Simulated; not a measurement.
Crystal: ZrSnTe.

```xyz
6
Lattice="4.0971 0.0000 0.0000 0.0000 4.0971 0.0000 0.0000 0.0000 8.7858" Properties=species:S:1:pos:R:3 pbc="T T T"
Te    0.0000    2.0485    3.3438
Te    2.0485    0.0000    5.4421
Sn    2.0485    2.0485    0.0000
Sn    0.0000    0.0000    0.0000
Zr    0.0000    2.0485    6.4702
Zr    2.0485    0.0000    2.3156
```

The cell comes from a database or a generator and needn't be the stable form of this composition.

Base run:

- Program: an electronic-structure code
- Functional: r2SCAN
- Potentials or basis: all-electron LAPW, scalar-relativistic
- Cutoff: 218 eV (chosen from the basis error)
- Basis error allowed: 0.002 eV/atom
- k mesh: 7 × 7 × 3
- Occupations: fermi-dirac, width 0.05 eV
- Spin: no spin polarisation

Its results: pressure -0.1 GPa; largest force 0.032 eV/Å.

Problem. The run is repeated on the same cell with these changes: functional from r2SCAN to LDA. What comes out?

Solution. Pressure -5.2 GPa; largest force 0.028 eV/Å.

Wall-clock times with 6 atoms in the input: LDA band structure, 27 s; r2SCAN band structure, 29 s. They ran on 4 threads of Arm Neoverse V2. Each time covers all that its run computed. The hosts were shared with other jobs. The program was a development build.
